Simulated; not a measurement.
Zr2H2Pd:

```
Pd Zr H
1.0
    -1.59472    1.59472    6.42269
     1.59472   -1.59472    6.42269
     1.59472    1.59472   -6.42269
Pd Zr H
1 2 2
Cartesian
  0.0000 0.0000 0.0000
  0.0000 0.0000 4.5811
  0.0000 0.0000 8.2642
  1.5947 0.0000 3.2113
  0.0000 1.5947 3.2113
```

The cell comes from a database or a generator and needn't be the stable form of this composition.

- Program: an electronic-structure code
- Task: single point
- Functional: PBE
- Potentials or basis: built-in PAW
- Cutoff: 420 eV (not typed: the program's choice for these potentials)
- k mesh: 12 × 12 × 12
- Occupations: fermi-dirac, width 0.05 eV
- Spin: no spin polarisation

On this cell: pressure -0.7 GPa; largest force 0.072 eV/Å; band gap on the k mesh none (metal or under the smearing width).

The same run follows on a disturbed copy (atoms moved at random, drawn with an rms of 0.05 Å):

```xyz
5
Lattice="-1.5947 1.5947 6.4227 1.5947 -1.5947 6.4227 1.5947 1.5947 -6.4227" Properties=species:S:1:pos:R:3 pbc="T T T"
Pd    0.0272    0.0383    0.0353
Zr    0.0116    0.0022    4.5959
Zr    0.0246    0.0112    8.2652
H     1.6311   -0.0277    3.1977
H     0.0797    1.6259    3.2150
```

Question: What changes?

Answer: The energy (extrapolated to zero smearing) moves by +3.9 meV/atom; pressure -0.6 GPa; largest force 0.282 eV/Å; band gap on the k mesh none (metal or under the smearing width).

Forces in eV/Å, atoms in the order of the input:
```
Pd  -0.022 -0.112 -0.133
Zr   0.161  0.102 -0.170
Zr   0.166 -0.049  0.150
H   -0.056  0.182  0.109
H   -0.250 -0.123  0.044
```

Stress tensor (GPa, compression positive):
```
-0.06  0.00 -0.30
 0.00  0.13  0.42
-0.30  0.42 -1.82
```

Time and hardware: of two timed runs behind this (PBE single point; inputs of 5 atoms), the shorter took 7.9 s of wall time and the longer 71 s, on 2 threads of Arm Neoverse V1. Launch command: `dft run input.yaml --threads 2 --pin off --max-ram 5120MiB --backend cpu --events-out ev --progress --plain --runs-dir out`. The hosts were shared with other jobs. The program was a development build.
